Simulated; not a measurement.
# PdTe2: the cost of one run

Program: an electronic-structure code. Level of theory: DFT LDA+U (U_eff = 7 eV on Pd d), plane waves, PAW. These are calculated values, not measurements.

The COD entry's cell or inner coordinates are ideal or old and differ from later refinements, so a difference from it is no clean test against experiment.

4 further runs of the same task are left out: 4 that didn't finish.

## Step 1: The system as given

Symmetry: P-3m1, No. 164, trigonal system. The conventional cell has a = 4.028 Å, b = 4.028 Å, c = 5.118 Å, α = 90.00°, β = 90.00°, γ = 120.00°. Te (site symmetry 3m) has 3 Pd at 2.65 Å as nearest neighbours. Pd (site symmetry -3m) is surrounded by 6 Te at 2.65 Å.

Coordinates:

```cif
data_structure
_symmetry_space_group_name_H-M 'P-3m1'
_symmetry_Int_Tables_number 164
_cell_length_a 4.0280
_cell_length_b 4.0280
_cell_length_c 5.1180
_cell_angle_alpha 90.000
_cell_angle_beta 90.000
_cell_angle_gamma 120.000
_cell_volume 71.91
loop_
_atom_site_label
_atom_site_type_symbol
_atom_site_symmetry_multiplicity
_atom_site_Wyckoff_symbol
_atom_site_fract_x
_atom_site_fract_y
_atom_site_fract_z
_atom_site_occupancy
Te1 Te 2 d 0.66667 0.33333 0.25000 1
Pd1 Pd 1 a 0.00000 0.00000 0.00000 1
```

An earlier series on this cell reached its lowest free state from «antiferromagnetic start, free», perhaps among other starts (it ended without moments).

## Step 2: Antiferromagnetic site moments held at first, then free

input.yaml reads:

```yaml
crystal:
  lattice:
    - [4.02799991, 0.0, 0.0]
    - [-2.01399995, 3.48835025, 5.11800006]
    - [0.0, 0.0, 10.23600012]
  atoms:
    - { symbol: Te, position: [0.3333333333, 0.6666666667, 0.7916666667] }
    - { symbol: Te, position: [0.6666666667, 0.3333333333, 0.2083333334] }
    - { symbol: Pd, position: [0.0, 0.0, 0.0], spin: 4.0 }
    - { symbol: Te, position: [0.3333333333, 0.6666666667, 0.2916666666] }
    - { symbol: Te, position: [0.6666666667, 0.3333333333, 0.7083333334] }
    - { symbol: Pd, position: [0.0, 0.0, 0.5], spin: -4.0 }
basis:
  ecutwfc: 420
  ecutrho_ratio: 4
kpoints:
  mp_grid: { grid: [6, 6, 6] }
hamiltonian:
  xc: lda
  hubbard:
    sites:
      - { site: 2, l: d, u_eff: 7.0, starting_ns: [{ spin: up, occupation_matrix: s2up }, { spin: down, occupation_matrix: s2down }] }
      - { site: 5, l: d, u_eff: 7.0, starting_ns: [{ spin: up, occupation_matrix: s5up }, { spin: down, occupation_matrix: s5down }] }
    occupation_matrices:
      s2up:
        matrix:
          - [0.97, 0.0, 0.0, 0.0, 0.0]
          - [0.0, 0.97, 0.0, 0.0, 0.0]
          - [0.0, 0.0, 0.97, 0.0, 0.0]
          - [0.0, 0.0, 0.0, 0.97, 0.0]
          - [0.0, 0.0, 0.0, 0.0, 0.97]
      s2down:
        matrix:
          - [0.02377, 0.0, 0.03843, -0.04573, 0.0]
          - [0.0, 0.02, 0.0, 0.0, 0.0]
          - [0.03843, 0.0, 0.41162, -0.46604, 0.0]
          - [-0.04573, 0.0, -0.46604, 0.57461, 0.0]
          - [0.0, 0.0, 0.0, 0.0, 0.02]
      s5up:
        matrix:
          - [0.02377, 0.0, 0.03843, -0.04573, 0.0]
          - [0.0, 0.02, 0.0, 0.0, 0.0]
          - [0.03843, 0.0, 0.41162, -0.46604, 0.0]
          - [-0.04573, 0.0, -0.46604, 0.57461, 0.0]
          - [0.0, 0.0, 0.0, 0.0, 0.02]
      s5down:
        matrix:
          - [0.97, 0.0, 0.0, 0.0, 0.0]
          - [0.0, 0.97, 0.0, 0.0, 0.0]
          - [0.0, 0.0, 0.97, 0.0, 0.0]
          - [0.0, 0.0, 0.0, 0.97, 0.0]
          - [0.0, 0.0, 0.0, 0.0, 0.97]
    ns_hold: { iters: 8 }
scf:
  occupations: { method: gaussian, width: 0.05 }
  lower_state_search: "off"
  max_iter: 150
output:
  forces: true
  stress: true
  eigenvalues: true
  populations: true
  hubbard: { sites: [{ site: 2, l: d }, { site: 5, l: d }] }
magnetization:
  spin_polarized: true
  spin_locking: { lock_spins: true, n_iters: 12 }
```

The typed matrices put 0.97 on the chosen orbitals and 0.02 on the others, and are held for 8 cycles. The lock is temporary (n_iters 12) and is released on the way.

Run with:

```sh
$ dft run input.yaml --threads 4 --pin off --max-ram 6144MiB --backend cpu --events-out ev --progress --plain --runs-dir out
```

**Question.** How long does this run take on 4 threads of Arm Neoverse V1, shared host, and how much memory does it need?

About 59 s, with a peak of 1.3 GiB.
